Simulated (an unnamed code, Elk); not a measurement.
## TlI: computed DOS

```
Tl I
1.0
     4.19800    0.00000    0.00000
     0.00000    4.19800    0.00000
     0.00000    0.00000    4.19800
Tl I
1 1
Direct
  0.00000 0.00000 0.00000
  0.50000 0.50000 0.50000
```

The cell is COD entry 9008795, as deposited and not checked against the literature; nothing was relaxed.

Spin–orbit coupling is left out, though it moves levels of the heavy atoms by tenths of an eV or more.

All numbers below come from DFT, PBE, all-electron APW+lo, Dirac cores, scalar-relativistic bands in Elk 11.2.3 with local patches.

Settings: a Γ-centred 6×6×6 k mesh, Fermi–Dirac smearing of 0.0272 eV, R·Kmax = 8 on the mean sphere radius, lmax = 10, no spin polarisation; the unnamed code's LAPW agrees with Elk's plain run of this crystal within 0.15 eV in the gap (where the two part, Elk's levels and gaps are left out).

States per eV and cell, averaged over 0.4 eV, from -5.9 to 3.9 eV, with energies (bin centres) from the valence-band top; empty bins are left out. The partial columns, the largest 5 alone, are parts inside the muffin-tin spheres by angular momentum, or the part between the spheres (interstitial), summed over atoms of an element.

| E (eV) | total | interstitial | I p | Tl s | Tl p | I s |
| --- | --- | --- | --- | --- | --- | --- |
| -5.8 | 0.01 | 0.00 | 0.00 | 0.01 | 0.00 | 0.00 |
| -5.4 | 0.53 | 0.20 | 0.05 | 0.27 | 0.00 | 0.01 |
| -5.1 | 2.01 | 0.73 | 0.16 | 1.06 | 0.01 | 0.05 |
| -4.7 | 1.65 | 0.58 | 0.12 | 0.91 | 0.01 | 0.03 |
| -4.3 | 0.67 | 0.22 | 0.04 | 0.41 | 0.00 | 0.00 |
| -3.9 | 0.26 | 0.08 | 0.01 | 0.17 | 0.00 | 0.00 |
| -3.5 | 0.05 | 0.01 | 0.00 | 0.04 | 0.00 | 0.00 |
| -2.7 | 0.21 | 0.10 | 0.09 | 0.00 | 0.01 | 0.00 |
| -2.4 | 1.35 | 0.64 | 0.61 | 0.02 | 0.07 | 0.00 |
| -2.0 | 2.53 | 1.13 | 1.16 | 0.09 | 0.12 | 0.01 |
| -1.6 | 2.42 | 1.00 | 1.15 | 0.14 | 0.09 | 0.01 |
| -1.2 | 2.59 | 0.98 | 1.34 | 0.16 | 0.07 | 0.01 |
| -0.8 | 2.94 | 1.03 | 1.68 | 0.14 | 0.05 | 0.00 |
| -0.4 | 2.79 | 0.88 | 1.64 | 0.21 | 0.03 | 0.00 |
| -0.1 | 0.74 | 0.22 | 0.43 | 0.08 | 0.01 | 0.00 |
| 1.9 | 0.08 | 0.05 | 0.00 | 0.00 | 0.02 | 0.00 |
| 2.3 | 0.34 | 0.20 | 0.02 | 0.00 | 0.10 | 0.00 |
| 2.6 | 0.72 | 0.41 | 0.05 | 0.00 | 0.22 | 0.01 |
| 3.0 | 1.65 | 0.90 | 0.16 | 0.01 | 0.49 | 0.04 |
| 3.4 | 2.38 | 1.26 | 0.25 | 0.01 | 0.72 | 0.06 |
| 3.8 | 1.67 | 0.87 | 0.18 | 0.01 | 0.53 | 0.03 |

Task: Which of the resolved shells contributes most in the top eV of the valence band?

Result: I p, with 58 % of all states there; Tl s follows with 7 %.

Wall-clock times with 2 atoms in the input: unnamed code, 26 s on one thread of Arm Neoverse V1. The hosts were shared, so the times are rough. The unnamed code was a development build.
